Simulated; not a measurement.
## Ge3N4: what a change does to the field gradients

Base: a structure deposited in the COD, whose atoms a relaxation with PBE at fixed cell left in place.

```yaml
crystal:
  lattice:
    - [0.00000, 4.15455, 4.15455]
    - [4.15455, 0.00000, 4.15455]
    - [4.15455, 4.15455, 0.00000]
  atoms:
    - { symbol: Ge, position: [0.12500, 0.12500, 0.12500] }
    - { symbol: Ge, position: [0.62500, 0.12500, 0.12500] }
    - { symbol: Ge, position: [0.12500, 0.12500, 0.62500] }
    - { symbol: Ge, position: [0.12500, 0.62500, 0.12500] }
    - { symbol: Ge, position: [0.50000, 0.50000, 0.50000] }
    - { symbol: Ge, position: [0.75000, 0.75000, 0.75000] }
    - { symbol: N, position: [0.88320, 0.88320, 0.88320] }
    - { symbol: N, position: [0.89960, 0.36680, 0.36680] }
    - { symbol: N, position: [0.88320, 0.88320, 0.35040] }
    - { symbol: N, position: [0.36680, 0.89960, 0.36680] }
    - { symbol: N, position: [0.35040, 0.88320, 0.88320] }
    - { symbol: N, position: [0.36680, 0.36680, 0.36680] }
    - { symbol: N, position: [0.88320, 0.35040, 0.88320] }
    - { symbol: N, position: [0.36680, 0.36680, 0.89960] }
```

Atoms are numbered from 1 in the order listed; like atoms form one site, named after its first atom.

Computed with an electronic-structure code: DFT, PBE, plane waves and PAW, scalar-relativistic, 420 eV cutoff, Γ-centred 6×6×6 k-points, Fermi–Dirac smearing 0.02 eV.

Problem. Variant: z stretched by 2 %, ions relaxed. What happens to the gradients (10²¹ V/m²)?

Solution. 

```csv
site,atoms,V_zz base,η base,V_zz variant,η variant
Ge1,"1, 2, 3, 4",-0.23,0.00,1.95,0.15
Ge5,"5, 6",0.00,–,-0.62,0.00
N,"7, 8, 9, 10, 11, …",4.23,0.00,4.29,0.04
```

The largest change of V_zz along a kept axis is on Ge5, from 0.00 to -0.62. The whole tensor moves most on Ge1, by 1.93 along its most changed direction. Small gradients that grow severalfold: Ge1 (-0.23 to 1.95). In per cent, |V_zz| changes by +2 on N (all sites that start above 0.5). On Ge1 the largest principal value lies along another axis in the second run, so the two V_zz can't be compared directly.

Timing: of two timed runs behind this (inputs of 14 atoms), the shorter took 2.7 s of wall time and the longer 5.4 s, on 4 threads of AMD EPYC 9R45 (Zen 5). Launch command: `dft run input.yaml --threads 4 --pin off --max-ram 8192MiB --backend cpu --events-out ev --progress --plain --runs-dir out`. The hosts were shared, and the program was a development build.
